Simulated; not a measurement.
**C and its substituted relatives**

These are results of DFT PBEsol, scalar-relativistic, plane waves, PAW, not measurements. (420 eV cutoff, 18×18×6 k-mesh, Gaussian smearing of 0.10 eV, no spin polarisation)

Starting point, cell and atoms relaxed:

```cif
data_structure
_symmetry_space_group_name_H-M 'P 1'
_symmetry_Int_Tables_number 1
_cell_length_a 2.4589
_cell_length_b 2.4589
_cell_length_c 7.2934
_cell_angle_alpha 90.000
_cell_angle_beta 90.000
_cell_angle_gamma 120.000
_cell_volume 38.19
loop_
_atom_site_label
_atom_site_type_symbol
_atom_site_fract_x
_atom_site_fract_y
_atom_site_fract_z
_atom_site_occupancy
C1 C 0.00000 0.00000 0.25000 1
C2 C 0.00000 0.00000 0.75000 1
C3 C 0.33333 0.66667 0.25000 1
C4 C 0.66667 0.33333 0.75000 1
```

Each substitution replaces an element on all its sites; cell and atoms are then relaxed within the symmetry of the start. The crystals needn't be the stable forms of their compositions. Mesh and smearing follow each crystal's size and gap, and all runs are without spin polarisation.

Energies of formation count from the elements' standard states in the same functional (gases as molecules, bromine and mercury as crystals, carbon as graphite, phosphorus as black phosphorus), at zero temperature and without zero-point motion.

Spin-orbit coupling is left out, which matters for the bands and energies of heavy elements.

Question: Rank these by volume per atom, smallest first.
A. C (the start)
B. Ge (C→Ge)
C. Pb (C→Pb)
D. B (C→B)
E. Sn (C→Sn)

Answer: D (7.66 Å³), A (9.55 Å³), B (21.82 Å³), E (32.39 Å³), C (37.51 Å³).

Question: Rank them by formation energy in this structure, most negative first. Some lie within 10 meV/atom of each other, which is a tie at this accuracy.
A. Sn (C→Sn)
B. C (the start)
C. B (C→B)
D. Ge (C→Ge)
E. Pb (C→Pb)

Answer: B (0.001 eV/atom), A (0.310 eV/atom), E (0.413 eV/atom), D (0.417 eV/atom), C (0.906 eV/atom).

Run times: 10 of the runs behind this needed 0.39 s to 2.1 min of wall time each (median 23 s), on 1 to 8 threads of Arm Neoverse V1 or Intel Xeon Platinum 8259CL (Skylake/Cascade Lake), where recorded. Launch command of the longest: `dft run input.yaml --threads 1 --pin off --max-ram 2560MiB --backend cpu --events-out ev --progress --plain --runs-dir out`. Some hosts were shared with other jobs. The program was a development build.
